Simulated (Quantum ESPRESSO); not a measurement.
**VO2 under changes of volume**

One of the cells (12.336 Å³/atom); the others are scaled copies at fixed shape and fractional positions:

```xyz
3
Lattice="2.5121 -1.5336 0.0000 2.5121 1.5336 0.0000 -1.5529 0.0000 4.8032" Properties=species:S:1:pos:R:3 pbc="T T T"
V     0.0000    0.0000    0.0000
O     0.0740    0.0000    3.8374
O     3.3972    0.0000    0.9658
```

The cell comes from a database or a generator and needn't be the stable form of this composition.

```yaml
Program: Quantum ESPRESSO 7.5
Functional: LDA
Potentials_or_basis: GBRV 1.5 LDA
Cutoff: 612 eV
Density_cutoff: 4898 eV
k_mesh: 10 × 10 × 6
Occupations: fermi-dirac, width 0.05 eV
Spin: collinear spin, ferromagnetic start
Starting_moments: "[2.0, 0.0, 0.0] μB"
```

```csv
volume (Å³/atom),energy over the lowest point (meV/atom),pressure (GPa)
11.596,0.00,-7.8
11.843,14.79,-11.6
12.090,35.12,-15.0
12.336,60.37,-18.0
12.583,?,?
12.830,123.43,-23.0
13.077,160.32,-25.1
```

What does the run at 12.583 Å³/atom give?

Energy over the lowest point 89.97 meV/atom; pressure -20.6 GPa.

Worked out: A Birch-Murnaghan fit of order 3 (a polynomial in V^(-2/3)) to the other rows has no minimum within the range. It gives 89.97 meV/atom at 12.583 Å³/atom, against the run's 89.97, and -dE/dV = -20.5 GPa, against -20.6.

Energies are extrapolated to zero smearing.

Run times: 7 timed runs behind this (LDA single point; inputs of 3 atoms) took 70 to 86 s of wall time each (median 77 s), on 2 MPI ranks of Intel Xeon Platinum 8488C (Sapphire Rapids). Launch command: `OMP_NUM_THREADS=1 mpirun -n 2 pw.x -nk 2 -in pw.in > pw.out`. The hosts were shared with other jobs.
